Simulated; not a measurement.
## SnTe: equation of state with LDA

SnTe:

```xyz
2
Lattice="0.0000 3.6111 3.6111 3.6111 0.0000 3.6111 3.6111 3.6111 0.0000" Properties=species:S:1:pos:R:3 pbc="T T T"
Te    1.8056    1.8056    1.8056
Sn    0.0000    0.0000    0.0000
```

Measurements of this composition are mostly on another form, of space group No. 225.

| Quantity | Value |
| --- | --- |
| Program | unnamed code |
| Task | equation of state |
| Functional | LDA |
| Potentials or basis | built-in PAW |
| Cutoff | 420 eV |
| Density cutoff | 1680 eV |
| k mesh | 7 × 7 × 7 |
| Occupations | fermi-dirac, width 0.05 eV |
| Spin | no spin polarisation |

| Quantity | Value |
| --- | --- |
| Equilibrium volume | 42.97 Å³/atom (rough: see the caveat) |
| Bulk modulus | 28 GPa (rough) |

Energy against volume, from the lowest point:
| volume (Å³/atom) | energy (meV/atom) |
| --- | --- |
| 44.265 | 0.00 |
| 45.207 | 6.26 |
| 46.149 | 15.38 |
| 47.091 | 27.09 |
| 48.033 | 41.16 |
| 48.974 | 57.34 |
| 49.916 | 75.42 |

All runs of the series together: 12 s on 2 threads of Intel(R) Xeon(R) 6975P-C (Granite Rapids) (shared host).

Caveat: the minimum lies near or beyond the end of the volumes run. Spin-orbit coupling is left out, which matters for the levels of Te.
